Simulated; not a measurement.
SiC: Li interstitial

Method: DFT PBE, scalar-relativistic, plane waves, PAW. Settings: 420 eV cutoff, 4×4×4 k-mesh, shifted by half a step, Gaussian smearing of 0.01 eV, collinear spin in charge 0 alone.

Host crystal, relaxed:

```
Si C
1.0
     0.00000    2.18986    2.18986
     2.18986    0.00000    2.18986
     2.18986    2.18986    0.00000
Si C
1 1
Direct
  0.25000 0.25000 0.25000
  0.00000 0.00000 0.00000
```

Supercell of 32 atoms, rows in host cell vectors: 1 1 1; 1 1 -3; -3 1 1. Atoms relax at the host's cell, keeping the symmetry that the supercell leaves at the site. The cell is small, so energies carry finite-size errors of tenths of an eV. The host's Kohn–Sham gap is 1.37 eV. Atoms are taken from and returned to the elements' standard states. Charged cells are corrected for image charges with the computed static dielectric tensor (mean 10.4) and aligned with the host's potential at far atoms (alignment terms reach 0.10 eV). No band-filling term is added, and the Fermi level counts from the host's valence band top.

Starting moments were lost in some runs.

Defect: Li interstitial at (0.500, 0.500, 0.500) of the host cell.

Task: What is the formation energy of the neutral defect?

Result: 3.25 eV.

Task: Does the neutral defect carry a moment, and how do its surroundings relax?

Result: It changes the cell's moment by 0.06 μB (a fraction, from partly filled bands). The nearest neighbours before are 4 Si at 1.90 Å, 6 C at 2.19 Å; after relaxation the atoms near the site are 4 Si at 2.05 Å, 6 C at 2.17 Å; the largest move is 0.15 Å.

Task: Charges +1, 0 were computed. Which is stable where in the gap?

Result: Among the charges computed the stable one is +1 at the valence band top and stays so across the gap. In charge 0 the extra carrier would gain by moving to a band edge of the host, so it isn't bound in the gap. In charge 0 the cell has partly filled bands: a level of the defect may be part filled, the carrier may sit in the host's bands, or levels may cross between the k points, so transitions that involve it are doubtful. Other sites of the defect weren't tried. Levels between neighbouring charges: (+1/0) 1.74 eV.

Timing: 6 of the runs behind this took 1.4 to 29 s of wall time each (median 5.3 s), on 1 to 4 threads of AMD EPYC 9R45 (Zen 5) or Arm Neoverse V1 (where recorded). For example: PBE single point (32 atoms), 7.3 s on 4 threads; PBE relaxation (2 runs, 33 atoms), 8.1 to 29 s each on 4 threads. Launch command of the longest: `dft run input.yaml --threads 4 --pin off --max-ram 8192MiB --backend cpu --events-out ev --progress --plain --runs-dir out`. This isn't a like-for-like benchmark. Some machines were shared with other jobs. The program was a development build.
